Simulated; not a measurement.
# MgTl: the effect of functional

MgTl:

```xyz
2
Lattice="3.6280 0.0000 0.0000 0.0000 3.6280 0.0000 0.0000 0.0000 3.6280" Properties=species:S:1:pos:R:3 pbc="T T T"
Tl    1.8140    1.8140    1.8140
Mg    0.0000    0.0000    0.0000
```

Alike in all runs:

| Item | Value |
| --- | --- |
| Program | unnamed code |
| Task | band structure |
| Potentials or basis | all-electron LAPW, scalar-relativistic |
| Cutoff | 157 eV (chosen from the basis error) |
| Basis error allowed | 0.001 eV/atom |
| k mesh | 7 × 7 × 7 |
| Occupations | fermi-dirac, width 0.05 eV |
| Spin | no spin polarisation |

```tsv
functional	pressure (GPa)
PBEsol	-0.9
LDA	?
r2SCAN	-0.4
```

**Question.** What does the run with functional LDA give?

**Answer.** Pressure -2.7 GPa.

Timing: 3 timed runs behind this (inputs of 2 atoms) took 6.2 to 9 s of wall time each, on one thread of Arm Neoverse V1. The hosts were shared with other jobs. The program was a development build.
